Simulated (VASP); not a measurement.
Runs of VASP 6.6.1 on TbTl. The structure is cubic, space group Pm-3m (No. 221). The conventional cell has a = 3.760 Å, b = 3.760 Å, c = 3.760 Å, α = 90.00°, β = 90.00°, γ = 90.00°. Tl (site symmetry m-3m) has 8 Tb at 3.26 Å as nearest neighbours. Tb (site symmetry m-3m) has 8 Tl at 3.26 Å as nearest neighbours. 

```csv
task,level,cell,k mesh,cutoff (eV),smearing,gap on the mesh (eV),pressure (GPa),moment (μB),relaxed volume (Å³/atom)
relaxation of cell and atoms,rSCAN,relaxed,7 × 7 × 7,600,methfessel-paxton 0.1 eV,none,0.0,6.27,27.47
relaxation of cell and atoms,r2SCAN,relaxed,7 × 7 × 7,600,methfessel-paxton 0.1 eV,none,0.0,6.28,(b)
phonons,r2SCAN,relaxed,5 × 5 × 5,600,methfessel-paxton 0.1 eV,-,-,6.25,-
relaxation of cell and atoms,r2SCAN+D4,relaxed,7 × 7 × 7,600,methfessel-paxton 0.1 eV,none,-0.1,6.26,27.07
single point,r2SCAN,as given,7 × 7 × 7,520,fermi-dirac 0.05 eV,none,(a),(c),-
```

Alike in all rows: potentials or basis VASP PAW PBE potentials, release 64 (Tl_d, Tb); spin collinear, ferromagnetic start.

Question: Estimate the missing entries.

Answer: (a) 1.8; (b) 27.35; (c) 6.31.

Caveats: the magnetic or orbital state may not be the lowest; the PAW data sets were made with another functional, which shifts forces and pressure a little; without U or exact exchange the f levels are misplaced, which can close gaps and shift moments and volumes; pairwise dispersion overbinds metals, which lowers pressure and volume (some runs).

A k mesh can miss the band edges, and the runs leave out spin-orbit coupling on Tb, Tl.

A gap of «none» marks a metal or a gap under the smearing width.

Wall-clock times: r2SCAN single point (2 atoms), 2.8 min; r2SCAN+D4 cell relaxation (2 atoms), 8.7 min; r2SCAN cell relaxation (2 atoms), 10 min; rSCAN cell relaxation (2 atoms), 12 min; r2SCAN phonon run, 18 min. They ran on one MPI rank of Intel Xeon 6975P-C (Granite Rapids). Launch command: `mpirun -np 1 vasp_std > vasp.out`. This isn't a like-for-like benchmark. The hosts were shared with other jobs.
